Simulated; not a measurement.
## CrIr3: the effect of functional

The system is CrIr3.

```xyz
4
Lattice="3.8141 0.0000 0.0000 0.0000 3.8141 0.0000 0.0000 0.0000 3.8141" Properties=species:S:1:pos:R:3 pbc="T T T"
Ir    1.9071    0.0000    1.9071
Ir    1.9071    1.9071    0.0000
Ir    0.0000    1.9071    1.9071
Cr    0.0000    0.0000    0.0000
```

The cell comes from a database or a generator and needn't be the stable form of this composition.

Alike in all runs:

```yaml
Program: an electronic-structure code
Task: band structure
Potentials_or_basis: all-electron LAPW, scalar-relativistic
Cutoff: 266 eV (chosen from the basis error)
Basis_error_allowed: 0.002 eV/atom
k_mesh: 7 × 7 × 7
Occupations: fermi-dirac, width 0.05 eV
Spin: collinear spin, ferromagnetic start
Starting_moments: "[0.6, 0.6, 0.6, 3.0] μB"
```

| functional | pressure (GPa) | moment (μB) |
| --- | --- | --- |
| PBEsol | ? | ? |
| LDA | -15.9 | 1.07 |
| r2SCAN | -1.9 | 1.20 |

Task: What does the run with functional PBEsol give?

Result: Pressure -9.5 GPa; moment 1.09 μB.

Caveats: the starting moments weren't kept.

Wall-clock times with 4 atoms in the input: LDA band structure, 58 s; PBEsol band structure, 62 s; r2SCAN band structure, 95 s. They ran on 4 threads of AMD EPYC (Zen 3). The times give a sense of scale, and aren't a controlled comparison. The hosts were shared, and the program was a development build.
